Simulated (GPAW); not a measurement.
Cu:

```xyz
1
Lattice="-0.0229 1.8379 1.8457 1.7750 0.0435 1.7793 1.8174 1.8139 0.0011" Properties=species:S:1:pos:R:3 pbc="T T T"
Cu    0.0000    0.0000    0.0000
```

The cell isn't the ideal one: cell strained at random at fixed volume.

```yaml
Program: GPAW 26.7.0
Task: relaxation of cell and atoms
Functional: PBE
Dispersion: D3(BJ)
Potentials_or_basis: PAW data sets generated in the run's folder for this functional
Cutoff: 600 eV
Basis: pw
k_mesh: 6 × 7 × 7
Occupations: fermi-dirac, width 0.05 eV
Spin: no spin polarisation
Hubbard_terms: Cu d U = 3 eV
```

At the start: pressure -4.1 GPa; volume 11.81 Å³/atom.

Question: How do energy, volume and symmetry change on relaxing?

Answer: Over 35 steps the energy falls by 11.6 meV/atom and the volume is 11.44 Å³/atom (-3.1 %); space group C2/m (No. 12, to 0.05 Å).

The path:
```
step  energy change (eV)  largest force (eV/Å)  pressure (GPa)  volume (Å³)
   1              0.0000                0.0000           -4.11        11.81
   2             -0.0039                0.0000           -2.99        11.70
   3             -0.0085                0.0000           -0.93        11.52
   4             -0.0099                0.0000            1.51        11.33
   5             -0.0100                0.0000            1.38        11.34
   6             -0.0102                0.0000            1.14        11.36
   7             -0.0105                0.0000            0.81        11.38
   8             -0.0108                0.0000            0.41        11.41
   9             -0.0110                0.0000            0.00        11.44
  10             -0.0111                0.0000           -0.37        11.47
  11             -0.0111                0.0000           -0.63        11.49
  12             -0.0112                0.0000           -0.62        11.49
  13             -0.0112                0.0000           -0.59        11.49
  14             -0.0112                0.0000           -0.56        11.48
  15             -0.0112                0.0000           -0.51        11.48
  16             -0.0112                0.0000           -0.45        11.47
  17             -0.0112                0.0000           -0.38        11.47
  18             -0.0112                0.0000           -0.31        11.46
  19             -0.0112                0.0000           -0.23        11.46
  20             -0.0112                0.0000           -0.13        11.45
  21             -0.0112                0.0000           -0.02        11.44
  22             -0.0112                0.0000            0.09        11.43
  23             -0.0112                0.0000            0.19        11.43
  24             -0.0112                0.0000            0.27        11.42
  25             -0.0113                0.0000            0.30        11.42
  26             -0.0113                0.0000            0.29        11.42
  27             -0.0114                0.0000            0.23        11.42
  28             -0.0115                0.0000            0.11        11.43
  29             -0.0116                0.0000           -0.05        11.44
  30             -0.0116                0.0000           -0.18        11.45
  31             -0.0116                0.0000           -0.17        11.45
  32             -0.0116                0.0000           -0.15        11.45
  33             -0.0116                0.0000           -0.13        11.45
  34             -0.0116                0.0000           -0.10        11.45
  35             -0.0116                0.0000           -0.06        11.44
```

Final structure:
```
Cu
1.0
    -0.02296    1.78476    1.78341
     1.80068   -0.00397    1.76596
     1.80148    1.76593   -0.00351
Cu
1
Cartesian
  0.0000 0.0000 0.0000
```

Caveat: the k mesh is coarse (spacing up to 0.49 Å⁻¹), so the values aren't converged; with this Cu data set, volumes or pressures lay over 1.5 % or 2 GPa off other programs in two to four cells of ten; the real-space grid changes only in steps as the cell moves; U without spin polarisation on a metal has little footing; pairwise dispersion overbinds metals, which lowers pressure and volume; the U is typed as a test and isn't derived for this compound.

Run time: the PBE+D3(BJ)+U cell relaxation behind this needed 8.5 min of wall time on one thread of Arm Neoverse V1. The host was shared with other jobs.
